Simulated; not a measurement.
# HfPbO3: the effect of functional

Crystal: HfPbO3.

```
Pb Hf O
1.0
     4.15548    0.00000    0.00000
     0.00000    4.15548    0.00000
     0.00000    0.00000    4.15548
Pb Hf O
1 1 3
Cartesian
  0.0000 0.0000 0.0000
  2.0777 2.0777 2.0777
  2.0777 2.0777 0.0000
  2.0777 0.0000 2.0777
  0.0000 2.0777 2.0777
```

The cell comes from a database or a generator and needn't be the stable form of this composition.

Alike in all runs:

- Program: an electronic-structure code
- Task: band structure
- Potentials or basis: all-electron LAPW, scalar-relativistic
- Cutoff: 397 eV (chosen from the basis error)
- Basis error allowed: 0.002 eV/atom
- k mesh: 7 × 7 × 7
- Occupations: fermi-dirac, width 0.05 eV
- Spin: no spin polarisation

| functional | gap on the mesh (eV) | pressure (GPa) |
| --- | --- | --- |
| LDA | 2.59 | -8.7 |
| PBEsol | 2.62 | -4.4 |
| r2SCAN | ? | ? |

**Question.** What does the run with functional r2SCAN give?

**Answer.** gap on the mesh 3.17 eV; pressure -2.9 GPa.

Caveats: spin-orbit coupling is left out, which as a rule narrows the gap of such compounds by several tenths of an eV; the mesh misses the band edges, which the band path finds closer together.

Runs at the PBE level aren't shown here.

Wall time of the runs with 5 atoms in the input: PBEsol band structure, 24 s; r2SCAN band structure, 24 s; LDA band structure, 25 s. They ran on 4 threads of AMD EPYC 7R13 (Zen 3). Each time covers all that its run computed. The hosts were shared, and the program was a development build.
